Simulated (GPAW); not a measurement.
# AlP (P1) in GPAW: convergence with k mesh

Aim: find how far k mesh must go before the results for AlP settle, at r2SCAN. This setting moves, with any that are tied to it; all else stays.

All numbers are computed with GPAW 26.7.0; they aren't measurements. Logs are shortened: lines on timing, memory, paths and dates and some standing lists are left out, and cuts for length are marked. The log counts tension as positive stress, the text compression.

### 1 The cell of the first run

The typed cell holds 2 atoms: a = 3.854 Å, b = 3.854 Å, c = 3.854 Å, α = 60.00°, β = 60.00°, γ = 60.00°.

The cell isn't the ideal one: atoms moved at random, drawn with an rms of 0.05 Å.

### 2 With k mesh 2 × 2 × 2

Contents of run.py:

```python
from ase import Atoms
from ase.dft.bandgap import bandgap
from ase.io import write
from ase.units import GPa
from gpaw import GPAW, PW

atoms = Atoms(['P', 'Al'],
              cell=[[0.0, 2.7255, 2.7255],
                    [2.7255, 0.0, 2.7255],
                    [2.7255, 2.7255, 0.0]],
              scaled_positions=[[0.76755, 0.748622, 0.730921],
                                [0.003879, -0.008762, -0.00151]],
              pbc=True)

calc = GPAW(mode=PW(600),
            xc='MGGA_X_R2SCAN+MGGA_C_R2SCAN',
            kpts={'size': (2, 2, 2), 'gamma': True},
            occupations={'name': 'fermi-dirac', 'width': 0.05},
            nbands=11,
            convergence={'density': 1e-05, 'energy': 1e-05},
            maxiter=100,
            txt='gpaw.txt')
atoms.calc = calc
energy = atoms.get_potential_energy()
forces = atoms.get_forces()
stress = atoms.get_stress()
calc.write('gs.gpw')
write('result.traj', atoms)
print(f'Energy: {energy:.6f} eV')
print('Forces (eV/A):')
print(forces.round(4))
print('Stress (GPa):', (stress / GPa).round(3))
print('Fermi level:', round(calc.get_fermi_level(), 4), 'eV')
print(f'Gap: {bandgap(calc)[0]:.4f} eV, direct: {bandgap(calc, direct=True)[0]:.4f} eV')
```

Potentials or basis: GPAW PAW data sets (gpaw-data 1.2.1), pw.

On the command line:

```bash
$ OMP_NUM_THREADS=1 python run.py
```

gpaw.txt:

```text
__  _  _
 | _ |_)|_||  |
 |__||  | ||/\| - 26.7.0

Input parameters:
  mode=PW(ecut=600.0),
  convergence={'density': 1e-05, 'energy': 1e-05},
  kpts=MonkhorstPack(size=(2, 2, 2), gamma=True),
  maxiter=100,
  nbands=11,
  occupations=Occupations(name='fermi-dirac', width=0.05),
  xc=XC(name='MGGA_X_R2SCAN+MGGA_C_R2SCAN')

Diagonalizing LCAO Hamiltonian
Converting LCAO to pw mode

                    P

       Al

Atoms  # Å, Bohr magnetons
|   | symbol |         x |        y |         z |    initial magnetic moments |
|---|--------|-----------|----------|-----------|-----------------------------|
| 0 |      P |  4.032494 | 4.084083 |  4.132327 | ( 0.0000,  0.0000,  0.0000) |
| 1 |     Al | -0.027996 | 0.006457 | -0.013309 | ( 0.0000,  0.0000,  0.0000) |

Unit cell  # Å
| periodic |        x |        y |        z |  lengths |    angles |
|----------|----------|----------|----------|----------|-----------|
|      yes | 0.000000 | 2.725500 | 2.725500 | 3.854439 | 60.000000 |
|      yes | 2.725500 | 0.000000 | 2.725500 | 3.854439 | 60.000000 |
|      yes | 2.725500 | 2.725500 | 0.000000 | 3.854439 | 60.000000 |

Number of symmetries: 1
Symmetry operations  # r_c * U_cc + t_c -> r_c
|   | kind |            matrix            |
|---|------|------------------------------|
| 0 |  E   |  1, 0, 0,  0, 1, 0,  0, 0, 1 |

BZ-sampling:
  Number of BZ points: 8
  Number of IBZ points: 8

  Monkhorst-Pack size: [2, 2, 2]
  Monkhorst-Pack shift: [0.25, 0.25, 0.25]

K-points  # in reciprocal-cell coordinates
|   |                                coordinates |     weight |
|---|--------------------------------------------|------------|
| 0 | (  0.00000000,   0.00000000,   0.00000000) | 0.12500000 |
| 1 | (  0.00000000,   0.00000000,   0.50000000) | 0.12500000 |
| 2 | (  0.00000000,   0.50000000,   0.00000000) | 0.12500000 |
| 3 | (  0.00000000,   0.50000000,   0.50000000) | 0.12500000 |
| 4 | (  0.50000000,   0.00000000,   0.00000000) | 0.12500000 |
| 5 | (  0.50000000,   0.00000000,   0.50000000) | 0.12500000 |
| 6 | (  0.50000000,   0.50000000,   0.00000000) | 0.12500000 |
| 7 | (  0.50000000,   0.50000000,   0.50000000) | 0.12500000 |

Plane wave coefficients: 1363
Cutoff: 600.0 eV

Spin-components: 1 (collinear spins)
Bands:           11
Projectors:      10
Spin-degeneracy: 2
Datatype:        complex128

Parallelization:
  kpt:    1
  domain: 1
  band:   1

Density:
  Valence electrons: 8.0
  Components: 1
  Grid points: [24 24 24]
  Charge: 0.0  # |e|

Potential:
  Grid points: [24 24 24]

species:
  P:
    name:    Phosphorus
    Z:       15.0
    valence: 5
    core:    10
    charge:  0.0  # [|e|]
    compensation charges:
      type: gauss
      rc: 0.30  # [Å]
      lmax: 2
    cutoffs:
      filter: 1.69  # [Å]
      core: 1.81  # [Å]
    projectors
    | kind |    occ | energy [eV] | rcut [Å] |
    |------|--------|-------------|----------|
    |   3s |  2.000 |     -13.968 |    0.953 |
    |   3p |  3.000 |      -5.506 |    0.953 |
    |    s |        |      13.244 |    0.953 |
    |    p |        |      21.705 |    0.953 |
    |    d |        |       0.000 |    0.953 |

    Using partial waves for P as LCAO basis

  Al:
    name:    Aluminium
    Z:       13.0
    valence: 3
    core:    10
    charge:  0.0  # [|e|]
    compensation charges:
      type: gauss
      rc: 0.34  # [Å]
      lmax: 2
    cutoffs:
      filter: 1.91  # [Å]
      core: 2.36  # [Å]
    projectors
    | kind |    occ | energy [eV] | rcut [Å] |
    |------|--------|-------------|----------|
    |   3s |  2.000 |      -7.753 |    1.085 |
    |   3p |  1.000 |      -2.712 |    1.085 |
    |    s |        |      19.459 |    1.085 |
    |    p |        |      24.499 |    1.085 |
    |    d |        |       0.000 |    1.085 |

    Using partial waves for Al as LCAO basis

Reference energy: -15906.336924  # eV

eigensolver:
  PPCG
  Converge bands: occupied
  niter=2

density mixing:
  MSR1-Mixer
  Pratt-step length: 0.05
  Maximum mixing coefficient: 0.75
  Old densities: 10
  SVD Regularization: 0.005
  Good broyden scale: 1.0
  Trust region scale: 1.0
  Backstep threshold: 4.0
  History deletion threshold: 6.0
  Fourier metric: weight=20.0, sigma=0.015

occupation numbers:
  Fermi-Dirac:
    width: 0.0500  # eV

poisson solver:
  ecut: 4800.0  # eV

xc functional:
  name: MGGA_X_R2SCAN+MGGA_C_R2SCAN with 2 nearest neighbor stencil

convergence criteria:
- Maximum integral of absolute [dens]ity change: 1e-05 electrons / valence electron
- Maximum [total energy] change in last 3 cyles: 1e-05 eV / valence electron
- Maximum integral of absolute [eigenst]ate change: 4e-08 eV^2 / valence electron
maximum number of iterations: 100

SCF iterations
|iter     | |      energy | eigst |  dens |
|---------|-|-------------|-------|-------|
|iter:   1| |  -16.472010 | -0.17 |       |
|iter:   2| |  -15.421900 | -1.38 | -0.66 |
|iter:   3| |  -15.117999 | -1.30 | -0.69 |
|iter:   4| |  -15.149016 | -2.84 | -1.42 |
|iter:   5| |  -15.152083 | -3.55 | -1.85 |
|iter:   6| |  -15.152510 | -4.33 | -2.37 |
|iter:   7| |  -15.152509 | -6.21 | -3.40 |
|iter:   8| |  -15.152509c| -7.48c| -4.09 |
|iter:   9| |  -15.152509c| -7.88c| -4.78 |
|iter:  10| |  -15.152509c| -8.76c| -5.45c|

Converged in 10 steps
Energy contributions relative to reference atoms: (reference = -15906.336924)

Energy contributions:
  Kinetic:          13.365814
  Coulomb:          -8.691639
  Zero:             -0.052513
  External:          0.000000
  Xc:              -19.774170
  Entropy:          -0.000000
  Spinorbit:         0.000000
  ----------------------------
  Free energy:     -15.152509
  Extrapolated:    -15.152509

dipole moment: (11.496452, 2.692355, 2.837172)  # |e|*Ang

Fermi level: 5.341
Eigenvalues  # (at kpt = [0.000, 0.000, 0.000])
| band index |      eig [eV] | occ [0-2] |
|------------|---------------|-----------|
|          0 |        -7.584 |     2.000 |
|          1 |         4.232 |     2.000 |
|          2 |         4.464 |     2.000 |
|          3 |         4.607 |     2.000 |
|          4 |         8.461 |     0.000 |
|          5 |         9.217 |     0.000 |
|          6 |         9.260 |     0.000 |
|          7 |         9.365 |     0.000 |
|          8 |        13.601 |     0.000 |
|          9 |        13.618 |     0.000 |
|         10 |        15.317 |     0.000 |

Gap: 1.516 eV
Transition (v -> c):
  (s=0, k=0, n=3, [0.00, 0.00, 0.00]) -> (s=0, k=6, n=4, [0.50, 0.50, 0.00])
Direct/indirect transitions are different
Direct gap: 3.839 eV
Transition at: (s=0, k=6, n=3, [0.50, 0.50, 0.00])

Forces  # eV/Ang
|        x |        y |        z |
|----------|----------|----------|
|  0.32461 |  0.16926 | -0.63523 |  # P    0
| -0.32432 | -0.16914 |  0.63536 |  # Al   1

Stress tensor  # eV/Ang^3
|         x |         y |         z |
|-----------|-----------|-----------|
| -0.047968 | -0.010710 |  0.002884 |
| -0.010710 | -0.048148 |  0.005469 |
|  0.002884 |  0.005469 | -0.047292 |

# Writing to gs.gpw (mode='')
```

Wall time 5.9 s (1 thread of Intel Xeon 6975P-C (Granite Rapids), shared host); peak memory 0.2 GiB.

What came out:

```
Free energy            : -15.1525 eV
Pressure               : 7.7 GPa
Largest force          : 0.733 eV/Å
Band gap on the k mesh : 1.52 eV, indirect (least direct gap 3.84 eV)
```

### 3 With k mesh 3 × 3 × 3

Changes to run.py since step 2:

```diff
@@ -16,3 +16,3 @@
             xc='MGGA_X_R2SCAN+MGGA_C_R2SCAN',
-            kpts={'size': (2, 2, 2), 'gamma': True},
+            kpts={'size': (3, 3, 3), 'gamma': True},
             occupations={'name': 'fermi-dirac', 'width': 0.05},
```

Potentials or basis: GPAW PAW data sets (gpaw-data 1.2.1), pw.

On the command line:

```bash
$ OMP_NUM_THREADS=1 python run.py
```

It took 8.5 s on 1 thread of Intel Xeon 6975P-C (Granite Rapids), shared host; peak memory 0.2 GiB.

Results:

| Item | Value |
| --- | --- |
| Free energy | -16.5867 eV |
| Pressure | 3.1 GPa |
| Largest force | 0.721 eV/Å |
| Band gap on the k mesh | 2.34 eV, indirect (least direct gap 3.87 eV) |

### 4 With k mesh 4 × 4 × 4

Changes to run.py since step 3:

```diff
@@ -16,3 +16,3 @@
             xc='MGGA_X_R2SCAN+MGGA_C_R2SCAN',
-            kpts={'size': (3, 3, 3), 'gamma': True},
+            kpts={'size': (4, 4, 4), 'gamma': True},
             occupations={'name': 'fermi-dirac', 'width': 0.05},
```

On the command line:

```bash
$ OMP_NUM_THREADS=1 python run.py
```

It took 18 s on 1 thread of Intel Xeon 6975P-C (Granite Rapids), shared host; peak memory 0.21 GiB.

What came out:

| Property | Result |
| --- | --- |
| Free energy | -16.8553 eV |
| Pressure | 2.1 GPa |
| Largest force | 0.717 eV/Å |
| Band gap on the k mesh | 1.71 eV, indirect (least direct gap 3.87 eV) |

### 5 With k mesh 5 × 5 × 5

Changes to run.py since step 4:

```diff
@@ -16,3 +16,3 @@
             xc='MGGA_X_R2SCAN+MGGA_C_R2SCAN',
-            kpts={'size': (4, 4, 4), 'gamma': True},
+            kpts={'size': (5, 5, 5), 'gamma': True},
             occupations={'name': 'fermi-dirac', 'width': 0.05},
```

On the command line:

```bash
$ OMP_NUM_THREADS=1 python run.py
```

Wall time 30 s (1 thread of Intel Xeon 6975P-C (Granite Rapids), shared host); peak memory 0.23 GiB.

Results (log left out):

* Free energy: -16.9187 eV
* Pressure: 1.9 GPa
* Largest force: 0.715 eV/Å
* Band gap on the k mesh: 1.98 eV, indirect (least direct gap 3.87 eV)

### 6 With k mesh 6 × 6 × 6

Changes to run.py since step 5:

```diff
@@ -16,3 +16,3 @@
             xc='MGGA_X_R2SCAN+MGGA_C_R2SCAN',
-            kpts={'size': (5, 5, 5), 'gamma': True},
+            kpts={'size': (6, 6, 6), 'gamma': True},
             occupations={'name': 'fermi-dirac', 'width': 0.05},
```

Potentials or basis: GPAW PAW data sets (gpaw-data 1.2.1), pw.

On the command line:

```bash
$ OMP_NUM_THREADS=1 python run.py
```

Wall time 54 s (1 thread of Intel Xeon 6975P-C (Granite Rapids), shared host); peak memory 0.25 GiB.

The run converged. Its results:

```
Free energy            : -16.9356 eV
Pressure               : 1.8 GPa
Largest force          : 0.714 eV/Å
Band gap on the k mesh : 1.73 eV, indirect (least direct gap 3.87 eV)
```

### 7 With k mesh 8 × 8 × 8

Changes to run.py since step 6:

```diff
@@ -16,3 +16,3 @@
             xc='MGGA_X_R2SCAN+MGGA_C_R2SCAN',
-            kpts={'size': (6, 6, 6), 'gamma': True},
+            kpts={'size': (8, 8, 8), 'gamma': True},
             occupations={'name': 'fermi-dirac', 'width': 0.05},
```

On the command line:

```bash
$ OMP_NUM_THREADS=1 python run.py
```

It took 2 min on 1 thread of Intel Xeon 6975P-C (Granite Rapids), shared host; peak memory 0.34 GiB.

Results (log left out):

- Free energy: -16.9420 eV
- Pressure: 1.7 GPa
- Largest force: 0.714 eV/Å
- Band gap on the k mesh: 1.73 eV, indirect (least direct gap 3.87 eV)

### 8 The series at a glance

```
   k mesh  energy less the tightest run, at zero smearing (meV/atom)  pressure (GPa)  largest force (eV/Å)  gap on the mesh (eV)  SCF cycles  CPU time (s)  peak memory (GiB)
2 × 2 × 2                                                     894.76            7.66                 0.733                 1.516          10           5.9                0.2
3 × 3 × 3                                                     177.67            3.09                 0.721                 2.345          10           8.5                0.2
4 × 4 × 4                                                      43.37            2.12                 0.717                 1.708          10            18               0.21
5 × 5 × 5                                                      11.65            1.85                 0.715                 1.983          10            30               0.23
6 × 6 × 6                                                       3.20            1.78                 0.714                 1.727          10            54               0.25
8 × 8 × 8                                                       0.00            1.74                 0.714                 1.729          10           120               0.34
```

Against the tightest run, the pressure stays within 0.1 GPa from 6 × 6 × 6 on; the largest force stays within 0.005 eV/Å from 4 × 4 × 4 on; the gap on the mesh stays within 0.01 eV from 6 × 6 × 6 on. Not settled before the last step: the energy (to 1 meV/atom). Meshes of other sizes hit other points, so gaps and Fermi surfaces needn't settle smoothly. The tightest run that finished is the yardstick and may itself not be fully converged.

Caveats: the PAW data sets were made with another functional, which shifts forces and pressure a little.
